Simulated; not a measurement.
How well defined is a computed U? Th₂CrN₃ by linear response

```cif
data_structure
_symmetry_space_group_name_H-M 'Immm'
_symmetry_Int_Tables_number 71
_cell_length_a 3.5645
_cell_length_b 3.8132
_cell_length_c 12.8546
_cell_angle_alpha 90.000
_cell_angle_beta 90.000
_cell_angle_gamma 90.000
_cell_volume 174.72
loop_
_atom_site_label
_atom_site_type_symbol
_atom_site_symmetry_multiplicity
_atom_site_Wyckoff_symbol
_atom_site_fract_x
_atom_site_fract_y
_atom_site_fract_z
_atom_site_occupancy
Cr1 Cr 2 a 0.00000 0.00000 0.00000 1
N1 N 4 i 0.00000 0.00000 0.83572 1
N2 N 2 d 0.00000 0.50000 0.00000 1
Th1 Th 4 i 0.50000 0.50000 0.85471 1
```

Plane waves and PAW, scalar-relativistic (no spin–orbit coupling), 10×10×10 k-mesh, space group Immm; spin: collinear, parallel start. U acts on the Th 5f shell and is computed by perturbation theory on the q mesh given, once.

Which U does each protocol give?


| functional | mode | start | q mesh | projectors | cutoff (eV) | U (eV) | occupation in the last response cycle | gap with U | largest moment with U (μB) |
| --- | --- | --- | --- | --- | --- | --- | --- | --- | --- |
| PBE | one shot | U = 0 | 2×2×2 | all electron orthogonalised atomic | 420 | Th 5f: 2.52 | 0.70 | zero (metallic on this mesh) | 1.61 |
| PBE | one shot | U = 0 | 1×1×1 | all electron orthogonalised atomic | 420 | Th 5f: 2.58 | 0.70 | zero (metallic on this mesh) | 1.61 |
| PBEsol | one shot | U = 0 | 2×2×2 | all electron orthogonalised atomic | 420 | Th 5f: 2.52 | 0.70 | zero (metallic on this mesh) | 1.53 |
| PBE | one shot | U = 0 | 2×2×2 | orthogonalised atomic | 420 | Th 5f: 2.35 | 0.75 | zero (metallic on this mesh) | 1.61 |

U is the difference of the inverse responses of the shell's occupation to a shift of its level, χ0⁻¹ − χ⁻¹. For the run that gives 2.35 eV: 1/(-0.2576) − 1/(-0.1605) = -3.88 + 6.23 = 2.35 eV. χ0 is the response at fixed potentials; the self-consistent χ is smaller in size, because the electrons' repulsion opposes the change. With all else alike, changing the q mesh from 2×2×2 to 1×1×1 moves U by +0.06 eV; changing the projectors from all electron orthogonalised atomic to orthogonalised atomic moves U by -0.17 eV; changing the functional from PBE to PBEsol leaves U the same to 0.01 eV. Of 5 runs of this kind 1 is left out: 1 didn't converge.

Caveats: U still moves with the q mesh, and no finer one shows it settled; filled bands differ between k-points; only parallel moments were run, and the real order may differ, which changes gaps; the structure was taken from the Materials Project database, whose cells are computed, and wasn't matched to a measured crystal.

Cost: 4 timed runs behind this (inputs of 6 atoms) took 79 s to 3.8 min of wall time each, on 8 threads of Intel Xeon at 2.6 GHz (Ice Lake). Launch command: `dft run input.yaml --threads 8 --pin off --max-ram 12288MiB --backend cpu --events-out ev --progress --plain --runs-dir out`. The hosts were shared, so the times are rough. The program was a development build.
